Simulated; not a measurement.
**NbIr: the effect of target pressure**

Crystal: NbIr.

```
Ir Nb
1.0
     2.85035    0.00000    0.00000
     0.00000    2.85035    0.00000
     0.00000    0.00000    3.86100
Ir Nb
1 1
Direct
  0.00000 0.00000 0.00000
  0.50000 0.50000 0.50000
```

Alike in all runs:

```yaml
Program: an electronic-structure code
Task: relaxation of cell and atoms
Functional: PBEsol
Potentials_or_basis: built-in PAW
Cutoff: "420 eV (not typed: the program's choice for these potentials)"
k_mesh: 9 × 9 × 7
Occupations: fermi-dirac, width 0.05 eV
Spin: no spin polarisation
```

Each run relaxes the cell or the atoms first.

Q: One run gave: relaxed volume 14.60 Å³/atom. Which target pressure did it use?
A. 5 GPa
B. 2 GPa
C. 10 GPa
D. 20 GPa
E. 0 GPa

A: D.

| target pressure | relaxed volume (Å³/atom) |
| --- | --- |
| 0 GPa | 15.54 |
| 2 GPa | 15.43 |
| 5 GPa | 15.27 |
| 10 GPa | 15.03 |
| 20 GPa | 14.60 |
| 30 GPa | 14.22 |

Caveats: the plane-wave basis is chosen anew once the cell has moved, so the energies of steps on either side of that aren't comparable; the PAW data sets come from PBE, with cores solved anew for the run's functional, which leaves a small shift of forces and pressure.

Runs at the PBE level aren't shown here.

Cost: 6 timed runs behind this (PBEsol cell relaxation; inputs of 2 atoms) took 5.7 to 7.3 s of wall time each (median 6.8 s), on 2 threads of Arm Neoverse V1. Launch command: `dft run input.yaml --threads 2 --pin off --max-ram 5632MiB --backend cpu --events-out ev --progress --plain --runs-dir out`. The hosts were shared, so the times are rough. The program was a development build.
